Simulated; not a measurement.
## Two inputs for CaF2 with Co replacing Ca

Cell: a supercell of CaF2 (fluorite type, Fm-3m) built from a measured structure from the Crystallography Open Database (COD), with all atoms left at the host's positions.

Space group Fm-3m (No. 225); a = 10.9240 Å.

```csv
site,Wyckoff,site symmetry,x,y,z
Co,4a,m-3m,0.0000,0.0000,0.0000
Ca2,24d,m.mm,0.2500,0.2500,0.0000
Ca8,4b,m-3m,0.5000,0.5000,0.5000
F9,32f,.3m,0.1250,0.1250,0.1250
F12,32f,.3m,0.6250,0.3750,0.3750
```

One atom of each set is listed; the run and its k-mesh use a cell of 24 atoms with edges of 7.72, 7.72, 7.72 Å.

Reference run. Level of theory: DFT, PBE, plane waves and PAW, scalar-relativistic, collinear spin, 420 eV cutoff, Γ-centred 3×3×3 k-points, Fermi–Dirac smearing 0.01 eV. Start moments as typed (μB): 3 on each Co, none on the rest.

(1) The input is changed as follows: `hamiltonian.xc`: pbe → lda; `kpoints.mp_grid.shift`: not typed → [0.5, 0.5, 0.5]. What happens to V_zz (10²¹ V/m²) and η?

## Answers

(1) 

| site | V_zz reference | η reference | V_zz changed | η changed |
| --- | --- | --- | --- | --- |
| Co | 0.00 | – | <0.005 | – |
| Ca2 | 0.14 | 0.49 | 0.15 | 0.55 |
| F9 | 3.75 | 0.00 | 3.95 | 0.00 |
| F12 | 0.12 | 0.00 | 0.13 | 0.01 |

The largest change of V_zz is on F9, from 3.75 to 3.95. In per cent, |V_zz| changes by +6 on F (all sites that start above 0.5). Other sites with |V_zz| of 0.02 or less aren't listed. Its pressure is -9 GPa, against 0 GPa in the reference run. Symmetry makes η zero on F12; the changed mesh lacks the crystal's symmetry, and the η that it gives there is an artefact. SCF iterations: 13 and 13. New warnings: symmetry narrowed by mesh.

On the reference run: The defect repeats with the cell of 24 atoms, so it feels its images: sites between two images don't show the values beside a lone defect, and zeros or small values of η there can come from the images' arrangement. The neighbours have not yet relaxed around the defect (largest force 0.63 eV/Å), so a real crystal will differ.

Timing: of two timed runs behind this (inputs of 24 atoms), the shorter took 38 s of wall time and the longer 53 s, on one thread of AMD EPYC 7R13 (Zen 3). Launch command: `dft run input.yaml --threads 1 --pin off --max-ram 3072MiB --backend cpu --events-out ev --progress --plain --runs-dir out`. The machines were shared, and the program was a development build.
